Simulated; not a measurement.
Starting structure of a cell relaxation (symmetry kept):

```cif
data_structure
_symmetry_space_group_name_H-M 'R-3m:H'
_symmetry_Int_Tables_number 166
_cell_length_a 3.5031
_cell_length_b 3.5031
_cell_length_c 28.0710
_cell_angle_alpha 90.000
_cell_angle_beta 90.000
_cell_angle_gamma 120.000
_cell_volume 298.33
loop_
_atom_site_label
_atom_site_type_symbol
_atom_site_symmetry_multiplicity
_atom_site_Wyckoff_symbol
_atom_site_fract_x
_atom_site_fract_y
_atom_site_fract_z
_atom_site_occupancy
Zr1 Zr 6 c 0.00000 0.00000 0.20920 1
Br1 Br 6 c 0.33333 0.66667 0.05837 1
```

These are results of DFT PBE+D3(BJ), scalar-relativistic, plane waves, PAW, not measurements.

Plane waves to 420 eV, a k mesh through Γ of 15×15×15 on the computed 4-atom cell and Gaussian smearing (0.10 eV); no spin polarisation.

Question: What does it relax to?

Answer: The volume decreases by 0.30 Å³/atom to 24.56 Å³/atom, and the energy falls by 5.6 meV/atom. Final structure:
```cif
data_structure
_symmetry_space_group_name_H-M 'P 1'
_symmetry_Int_Tables_number 1
_cell_length_a 9.5481
_cell_length_b 9.5481
_cell_length_c 9.5481
_cell_angle_alpha 21.039
_cell_angle_beta 21.039
_cell_angle_gamma 21.039
_cell_volume 98.25
loop_
_atom_site_label
_atom_site_type_symbol
_atom_site_fract_x
_atom_site_fract_y
_atom_site_fract_z
_atom_site_occupancy
Zr1 Zr 0.20837 0.20837 0.20837 1
Zr2 Zr 0.79163 0.79163 0.79163 1
Br1 Br 0.39079 0.39079 0.39079 1
Br2 Br 0.60921 0.60921 0.60921 1
```

Course of the relaxation (steps run on the plane waves of an earlier cell, and the basis is chosen afresh near the end, so energy and pressure can step there; trial steps that raised the energy were taken back; energies are free energies):

| step | E − E_final (meV/atom) | largest force component (eV/Å) | P (GPa) | V (Å³/atom) |
| --- | --- | --- | --- | --- |
| 1 | 5.6 | 0.592 | -0.26 | 24.86 |
| 2 | 194.0 | 4.815 | 7.57 | 23.56 |
| 3 | 3.8 | 0.152 | 0.47 | 23.90 |
| 4 | 0.2 | 0.109 | 0.05 | 24.52 |
| 5 | 0.0 | 0.006 | -0.05 | 24.56 |
| 6 | 0.0 | 0.002 | 0.01 | 24.56 |
| 7 | 0.0 | 0.002 | 0.01 | 24.56 |

Timing: a run of the PBE+D3(BJ) cell relaxation behind this (4 atoms in its input) took 3.2 min on one thread of Arm Neoverse V1, with a peak memory of 0.61 GiB. Command: `dft run input.yaml --threads 1 --pin off --max-ram 2560MiB --backend cpu --events-out ev --progress --plain --runs-dir out`. The host was shared, and the program was a development build.
